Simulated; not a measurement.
Suppose Sr2HfO4 takes space group I-4m2 (No. 119), with Sr on 2d and 2a; Hf on 2b; O on 8g.

Level of theory: DFT PBE, scalar-relativistic, plane waves, PAW. Cutoff 420 eV, Γ-centred mesh, Gaussian smearing, no spin polarisation.

The zero of energy is the elements' standard structures at the same level (O₂ as a molecule); no fitted shifts are applied.

Question: Give the relaxed lattice parameters and positions.

Answer:

Space group I-4m2 (No. 119). a = 6.256 Å, b = 6.256 Å, c = 6.982 Å, α = 90.00°, β = 90.00°, γ = 90.00°
```
atom  site  symmetry       x       y       z
  Sr    2d      -4m2  0.5000  0.0000  0.2500
  Sr    2a      -4m2  0.0000  0.0000  0.0000
  Hf    2b      -4m2  0.0000  0.0000  0.5000
   O    8g       ..2  0.2279  0.2279  0.5000
```

Sr on its first site has 8 O at 2.82 Å, 4 Hf at 3.58 Å and 4 Sr at 3.58 Å; Sr on its second site is surrounded by 4 O at 2.41 Å, 2 Hf at 3.49 Å and 4 Sr at 3.58 Å; Hf has 4 O at 2.02 Å and 6 Sr at 3.49–3.58 Å; O has 1 Hf at 2.02 Å, 1 Sr at 2.41 Å and 2 Sr at 2.82 Å. Another local minimum with the same sites may exist.

Question: And its energy and gap?

Answer: The formation energy is −2.25 eV/atom. The gap on the 8×8×8 mesh of the 7-atom cell is 0 eV (a metal).

The last run used Gaussian smearing of 0.10 eV. Spin–orbit coupling, which can matter for Hf, is left out. A structure relaxed within its symmetry needn't be a true minimum. Another cell of Sr2HfO4 relaxed alike, in I4/mmm (a Materials Project cell), lies 0.88 eV/atom lower, so this cell isn't the stable form at this level.

Wall-clock times with 7 atoms in the input, where recorded: PBE single point, 8.8 s; PBE cell relaxation (3 runs), 78 s to 3.2 min each. They ran on one thread of Arm Neoverse V1. Launch command: `dft run input.yaml --threads 1 --pin off --max-ram 2560MiB --backend cpu --events-out ev --progress --plain --runs-dir out`. This isn't a like-for-like benchmark. The hosts were shared, so the times are rough. The program was a development build.
